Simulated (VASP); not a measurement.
Wanted: the native input for a VASP 6.6.1 run.

```yaml
Task: single point
Functional: PBEsol
Potentials_or_basis: VASP PAW PBE potentials, release 64 (Hg, Te)
Cutoff: 520 eV
k_mesh: 10 × 10 × 10
Occupations: gaussian, width 0.1 eV
Spin: no spin polarisation
Dipole_correction: no
Further_INCAR_settings: ALGO = Fast; EDIFF = 1e-06; NBANDS = 16
```

The structure of HgTe lies in POSCAR:

```
HgTe
1.0
   -0.0130162049      3.0649316167      3.0238521047
    2.9912654357      0.0094159780      3.0014199218
    2.9924655113      3.0436995094      0.0082159024
Hg Te
1 1
Direct
    0.0043043537     -0.0026339590      0.0050030597
    0.4956956463      0.5026339590      0.4949969403
```

The cell comes from a database or a generator and needn't be the stable form of this composition.

The cell isn't the ideal one: all atoms moved at random, cell strained at random.

One way to write it, as run:

INCAR

```
SYSTEM = HgTe
ALGO = Fast
EDIFF = 1E-6
ENCUT = 520
GGA = PS
ISIF = 2
ISMEAR = 0
LASPH = .TRUE.
LCHARG = .FALSE.
LREAL = .FALSE.
LWAVE = .FALSE.
NBANDS = 16
NELM = 100
PREC = Accurate
SIGMA = 0.1
```

KPOINTS

```
k-points
0
G
  10 10 10
  0 0 0
```

Potentials or basis: VASP PAW PBE potentials, release 64 (Hg, Te).

Launch:

```console
$ cat potpaw_PBE.64/Hg/POTCAR potpaw_PBE.64/Te/POTCAR > POTCAR
$ mpirun -np 1 vasp_std > vasp.out
```

It gave:

The pressure is -0.8 GPa, the largest force is 0.110 eV/Å and the band gap on the k mesh is none (metal or under the smearing width).

Caveat: the PAW data sets were made with another functional, which shifts forces and pressure a little.

Run time: 2.9 min on 1 thread of AMD EPYC 9R45 (Zen 5), with other jobs on the host, peak memory 0.52 GiB.
